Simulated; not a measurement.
Os:

```
Os
1.0
     2.73410    0.00000    0.00000
    -1.36705    2.36780    0.00000
     0.00000    0.00000    4.31970
Os
2
Direct
  0.66667 0.33333 0.75000
  0.33333 0.66667 0.25000
```

Base run:

| Property | Result |
| --- | --- |
| Program | unnamed code |
| Functional | r2SCAN |
| Potentials or basis | all-electron LAPW, scalar-relativistic |
| Cutoff | 295 eV (chosen from the basis error) |
| Basis error allowed | 0.001 eV/atom |
| k mesh | 11 × 11 × 6 |
| Occupations | fermi-dirac, width 0.05 eV |
| Spin | no spin polarisation |

Its results: pressure 1.1 GPa.

**Question.** The run is repeated on the same cell with these changes: functional from r2SCAN to PBE; occupations from fermi-dirac, width 0.05 eV to gaussian, width 0.028 eV. What comes out?

**Answer.** Pressure 8.7 GPa.

Wall-clock times with 2 atoms in the input: PBE single point, 27 s; r2SCAN band structure, 44 s. They ran on one thread of Arm Neoverse V1. This isn't a like-for-like benchmark. The hosts were shared with other jobs. The program was a development build.
